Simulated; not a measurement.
SnS: the effect of functional

Crystal: SnS.

```
Sn S
1.0
     0.00000    2.90000    2.90000
     2.90000    0.00000    2.90000
     2.90000    2.90000    0.00000
Sn S
1 1
Direct
  0.50000 0.50000 0.50000
  0.00000 0.00000 0.00000
```

Measurements of this composition are mostly on another form, of space group No. 62.

Alike in all runs:

* Program: an electronic-structure code
* Task: band structure
* Potentials or basis: all-electron LAPW, scalar-relativistic
* Basis error allowed: 0.001 eV/atom
* k mesh: 8 × 8 × 8
* Occupations: fermi-dirac, width 0.05 eV
* Spin: no spin polarisation

Question: One run gave: pressure 5.6 GPa. Which functional did it use?
A. PBEsol
B. LDA
C. BLYP
D. RPBE
E. revPBE

Answer: C.

```csv
functional,cutoff,pressure (GPa)
LDA,182 eV (chosen from the basis error),-3.4
PBEsol,181 eV (chosen from the basis error),-1.8
RPBE,181 eV (chosen from the basis error),3.1
revPBE,181 eV (chosen from the basis error),2.6
BLYP,182 eV (chosen from the basis error),5.6
```

Runs at the PBE level aren't shown here.

Wall time of the runs with 2 atoms in the input: LDA band structure, 9.1 s; PBEsol band structure, 9.3 s; BLYP band structure, 9.4 s; RPBE band structure, 9.4 s; revPBE band structure, 9.6 s. They ran on one thread of Arm Neoverse V1. This isn't a like-for-like benchmark. The hosts were shared with other jobs. The program was a development build.
